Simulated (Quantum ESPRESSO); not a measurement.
CuPt:

```
CELL_PARAMETERS angstrom
1.36230 0.78652 4.24445
-1.36230 0.78652 4.24445
0.00000 -1.57305 4.24445
ATOMIC_POSITIONS crystal
Pt 0.50000 0.50000 0.50000
Cu 0.00000 0.00000 0.00000
```

The cell comes from a database or a generator and needn't be the stable form of this composition.

```yaml
Program: Quantum ESPRESSO 7.5
Task: relaxation of cell and atoms
Functional: PBEsol
Dispersion: D3
Potentials_or_basis: GBRV 1.5 PBEsol
Cutoff: 762 eV
Density_cutoff: 6095 eV
k_mesh: 8 × 8 × 8
Occupations: fermi-dirac, width 0.05 eV
Spin: no spin polarisation
```

At the start: pressure -10.5 GPa; volume 13.64 Å³/atom.

Question: How do energy, volume and symmetry change on relaxing?

Answer: Over 9 steps the energy falls by 20.3 meV/atom and the volume is 13.00 Å³/atom (-4.7 %); space group R-3m (No. 166, to 0.05 Å).

Step by step:
```csv
step,energy change (eV),largest force (eV/Å),pressure (GPa),volume (Å³)
1,0.0000,0.0000,-10.50,27.29
2,-0.0199,0.0000,-7.74,26.92
3,-0.0388,0.0000,-2.72,26.31
4,-0.0346,0.0000,3.97,25.62
5,-0.0354,0.0000,3.65,25.65
6,-0.0368,0.0000,3.02,25.71
7,-0.0384,0.0000,2.17,25.79
8,-0.0398,0.0000,1.18,25.89
9,-0.0406,0.0000,0.12,26.00
```

Final structure:
```
Pt Cu
1.0
     1.34061    0.77400    4.17596
    -1.34061    0.77400    4.17596
     0.00000   -1.54800    4.17596
Pt Cu
1 1
Direct
  0.50000 0.50000 0.50000
  0.00000 0.00000 0.00000
```

Caveat: the k mesh is coarse; pairwise dispersion overbinds metals, which lowers pressure and volume.

The PBEsol+D3 cell relaxation behind this (2 atoms in its input) took 15 min (wall time) on 2 MPI ranks of Intel Xeon at 2.5 GHz (Skylake/Cascade Lake). The host was shared, so the time is rough.
